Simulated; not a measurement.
A plane-wave DFT run (scalar-relativistic PAW potentials unless the input names others): input and command.

```yaml
crystal:
  lattice:
    - [5.6913210545, 0.0, 0.0]
    - [-2.8456605273, 4.9288286143, 0.0]
    - [0.0, 0.0, 6.886055597]
  atoms:
    - { symbol: Ba, position: [0.3333333333, 0.6666666667, 0.25] }
    - { symbol: Ba, position: [0.6666666667, 0.3333333333, 0.75] }
    - { symbol: Ag, position: [0.0, 0.0, 0.0] }
    - { symbol: Ag, position: [0.0, 0.0, 0.5] }
    - { symbol: Bi, position: [0.3333333333, 0.6666666667, 0.75] }
    - { symbol: Bi, position: [0.6666666667, 0.3333333333, 0.25] }
kpoints:
  mp_grid: { grid: [9, 9, 6] }
hamiltonian:
  xc: rpbe
scf:
  occupations: { method: cold, width: 0.025 }
  initial_density: { chi_scale: 0.0 }
output:
  forces: true
  eigenvalues: true
  stress: true
relax:
  adjacent_minimum: "off"
  f_tol: 0.01
  max_steps: 30
  cell: { stress_tol: 0.1, fix: [volume] }
```

```bash
dft run input.yaml --threads 1 --pin off --max-ram 2560MiB --backend cpu --events-out ev --progress --plain --runs-dir out
```

Abridged log:
```
Basis set: ecut = 420 eV, 3791 PW (Γ), exchange–correlation on 80×80×96 points (8 copies of the dense FFT grid, shifted against one another)
Bands: 53, of which v1, the nominal top of the filled ones, is band 44 counted from 1 (43 counted from 0)
Symmetry: 24 space group operations
k-points: 48 of 486
SCF iter   1: F=—  HF=-51942.593277 eV  |F-HF|=—  |Δ(HF+E_count)|=         —  Δρ=3.34e-2  dr2=4.89e0  ethr=3.10e-3  ⟨swp⟩=7.9  Hψ=10782  notcnv=0
SCF iter   2: F=—  HF=-51941.727134 eV  |F-HF|=—  |Δ(HF+E_count)|=   8.66e-1  S|Δr|=    0.00e0  Δρ=1.27e-2  dr2=8.99e-1  ethr=3.10e-3  ⟨swp⟩=3.0  Hψ=4131  notcnv=0  defer=167
SCF iter   3: F=—  HF=-51941.546048 eV  |F-HF|=—  |Δ(HF+E_count)|=   1.81e-1  S|Δr|=    0.00e0  Δρ=6.43e-3  dr2=2.95e-1  ethr=1.02e-3  ⟨swp⟩=3.0  Hψ=5235  notcnv=0  defer=171
SCF iter   4: F=—  HF=-51941.469493 eV  |F-HF|=—  |Δ(HF+E_count)|=   7.66e-2  S|Δr|=    0.00e0  Δρ=1.71e-3  dr2=1.04e-2  ethr=3.35e-4  ⟨swp⟩=3.0  Hψ=4569  notcnv=0  defer=173
SCF iter   5: F=—  HF=-51941.468476 eV  |F-HF|=—  |Δ(HF+E_count)|=   1.02e-3  S|Δr|=    0.00e0  Δρ=5.09e-4  dr2=6.41e-4  ethr=1.18e-5  ⟨swp⟩=3.1  Hψ=5345  notcnv=0  defer=174
SCF iter   6: F=—  HF=-51941.468670 eV  |F-HF|=—  |Δ(HF+E_count)|=   1.94e-4  S|Δr|=    0.00e0  Δρ=1.20e-4  dr2=7.29e-5  ethr=7.28e-7  ⟨swp⟩=2.0  Hψ=3998  notcnv=0  defer=174
SCF iter   7: F=—  HF=-51941.468789 eV  |F-HF|=—  |Δ(HF+E_count)|=   1.19e-4  S|Δr|=    0.00e0  Δρ=4.99e-5  dr2=6.83e-6  ethr=8.29e-8  ⟨swp⟩=2.0  Hψ=4284  notcnv=0  defer=174
SCF iter   8: F=—  HF=-51941.468792 eV  |F-HF|=—  |Δ(HF+E_count)|=   2.61e-6  S|Δr|=    0.00e0  Δρ=1.57e-5  dr2=6.79e-7  ethr=7.77e-9  ⟨swp⟩=2.0  Hψ=4063  notcnv=0  defer=174
SCF iter   9: F=-51941.468792 eV  HF=-51941.468792 eV  |F-HF|=9.33e-9  |Δ(HF+E_count)|=   2.57e-7  S|Δr|=    0.00e0  Δρ=3.75e-6  dr2=3.57e-8  ethr=1.14e-10  ⟨swp⟩=14.8  Hψ=16224  notcnv=0
SCF 1 converged in 9 iterations: F = -51941.468792 eV  dr2 = 3.57e-8
relax step   1: F+E_penalty+E_count = -51941.46879212 eV  Δ(F+E_penalty+E_count) = +0.000e0 eV  max|allowed force component| = 4.780e-17 eV/Å  Δτ_max = 0.0000 Å  P = +3.809 GPa  Ω = 193.165 Å³  fix = [volume]  reactions: volume +3.809 GPa (9 SCF iters, dr2 threshold 1.00e-7 eV, accepted)
Initial density: handed on by an earlier stage of this run
Initial wavefunctions: pseudopotential atomic-orbital guess (no wavefunctions were taken with the density)
SCF iter   1: F=—  HF=-51941.468664 eV  |F-HF|=—  |Δ(HF+E_count)|=         —  Δρ=3.98e-6  dr2=3.66e-8  ethr=5.45e-7  ⟨swp⟩=4.0  Hψ=18860  notcnv=0
SCF iter   2: F=—  HF=-51941.468792 eV  |F-HF|=—  |Δ(HF+E_count)|=   1.28e-4  S|Δr|=    0.00e0  Δρ=2.39e-6  dr2=1.49e-8  ethr=4.16e-11  ⟨swp⟩=4.0  Hψ=8484  notcnv=0
SCF iter   3: F=—  HF=-51941.468792 eV  |F-HF|=—  |Δ(HF+E_count)|=   7.13e-9  S|Δr|=    0.00e0  Δρ=1.18e-6  dr2=3.92e-9  ethr=1.69e-11  ⟨swp⟩=2.3  Hψ=3665  notcnv=0
SCF iter   4: F=-51941.468792 eV  HF=-51941.468792 eV  |F-HF|=3.64e-11  |Δ(HF+E_count)|=   2.04e-9  S|Δr|=    0.00e0  Δρ=3.47e-7  dr2=1.31e-10  ethr=1.00e-12  ⟨swp⟩=5.8  Hψ=12779  notcnv=0
SCF 2 converged in 4 iterations: F = -51941.468792 eV  dr2 = 1.31e-10
SCF converged after 4 iterations
Stability not checked: this state was not tested for a lower state beside it, because cold or Methfessel-Paxton smearing, or corrected tetrahedra, fill the levels in a way that the test cannot read (fill_not_monotonic; see scf.lower_state_search)
Free energy (F): -51941.468792 eV
Harris-Foulkes:  -51941.468792 eV  (|F-HF|=3.64e-11)
Internal energy: -51941.468677 eV  (E = F + TS)
E sigma→0 (E₀):  -51941.468754 eV
Entropy (-TS):   -0.000115 eV (-0.019 meV/atom)
Fermi energy:    10.241570 eV
--- Forces (eV/Å), atoms counted from 1 ---
  atom   1  Ba     0.00000000     0.00000000     0.00000000
  atom   2  Ba     0.00000000     0.00000000     0.00000000
  atom   3  Ag     0.00000000     0.00000000     0.00000000
  atom   4  Ag     0.00000000     0.00000000     0.00000000
  atom   5  Bi     0.00000000     0.00000000     0.00000000
  atom   6  Bi     0.00000000     0.00000000     0.00000000
--- Stress (GPa, compression-positive) ---
        3.797547       0.000000       0.000000
        0.000000       3.797547       0.000000
        0.000000       0.000000       3.832044
  P = ⅓ Tr σ = 3.8090 GPa (38.090 kbar)
--- Relaxed structure (1 steps of the walk, 1 accepted, 1 SCFs on fresh bases) ---
  F+E_penalty+E_count = -51941.46879213 eV   max|allowed force component| = 4.973e-17 eV/Å   (the final SCF, on the basis selected at the relaxed cell)
  cell:  # Å, volume = 193.1645 Å³
    - [5.69132105, 0.0, 0.0]
    - [-2.84566052, 4.92882861, 0.0]
    - [0.0, 0.0, 6.886055597]
  atoms:
    - { symbol: Ba, position: [0.33333333, 0.66666666, 0.24999999] }
    - { symbol: Ba, position: [0.66666666, 0.33333333, 0.74999999] }
    - { symbol: Ag, position: [0.0, 0.0, 0.0] }
    - { symbol: Ag, position: [0.0, 0.0, 0.49999999] }
    - { symbol: Bi, position: [0.33333333, 0.66666666, 0.74999999] }
    - { symbol: Bi, position: [0.66666666, 0.33333333, 0.24999999] }
```

Apart from outputs and empty bands, the input differs from a reference run on usual settings in scf.initial_density.chi_scale: not typed → 0.0; scf.occupations.method: "gaussian" → "cold"; scf.occupations.width: 0.1 → 0.025; hamiltonian.xc: "pbe" → "rpbe"; basis.ecutwfc: 420 → not typed. The reference, at the same start, ended its own course with pressure 2.12 GPa, largest force 0.000 eV/Å, no gap on the mesh. This run converged in 13 SCF iterations over all its steps (reference: 12) with a total energy on another zero, pressure 3.81 GPa, largest force 0.000 eV/Å, no gap on the mesh.

The run took 53 s on 1 thread of Arm Neoverse V2, with other jobs on the host, peak memory 0.65 GiB.